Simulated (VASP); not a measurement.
# Bi₂Se₃: how does this run end? (energy difference of two geometries)

Bi₂Se₃, R-3m (no. 166), 5 atoms in the cell. PBE, energy difference of two geometries; PAW potentials Bi_d, Se (PBE set).

INCAR:
```
  ALGO = Normal
  EDIFF = 1E-6
  EFERMI = MIDGAP
  ENCUT = 320
  GGA = PE
  GGA_COMPAT = F
  ISIF = 2
  ISMEAR = 0
  KPAR = 3
  LASPH = T
  LCHARG = F
  LREAL = F
  LWAVE = F
  NELM = 75
  PREC = Accurate
  SIGMA = 0.03
```

KPOINTS:
```
Automatic mesh
0
Gamma
  6 6 6
  0 0 0
```

POSCAR:
```
Bi2Se3
1.0
    2.0715000000      1.1959810826      9.5453333333
   -2.0715000000      1.1959810826      9.5453333333
    0.0000000000     -2.3919621653      9.5453333333
Bi Se
2 3
Direct
    0.5992000000      0.5992000000      0.5992000000
    0.4008000000      0.4008000000      0.4008000000
    0.7883000000      0.7883000000      0.7883000000
    0.2117000000      0.2117000000      0.2117000000
    0.0000000000      0.0000000000      0.0000000000
```

Commands:
```
cat potpaw_PBE.64/Bi_d/POTCAR potpaw_PBE.64/Se/POTCAR > POTCAR
mpirun -np 4 vasp_std > vasp.out
```

## Answer

VASP stops with «M_divide: can not subdivide 4 nodes by 3».

Cause: k-point groups that do not divide the ranks. KPAR splits the MPI ranks into groups of one size, so it has to divide their number.

Changes that mend it:
```
- KPAR = 3
+ KPAR = 4
```

The faulty run was also given a lower NELM, to keep it short.
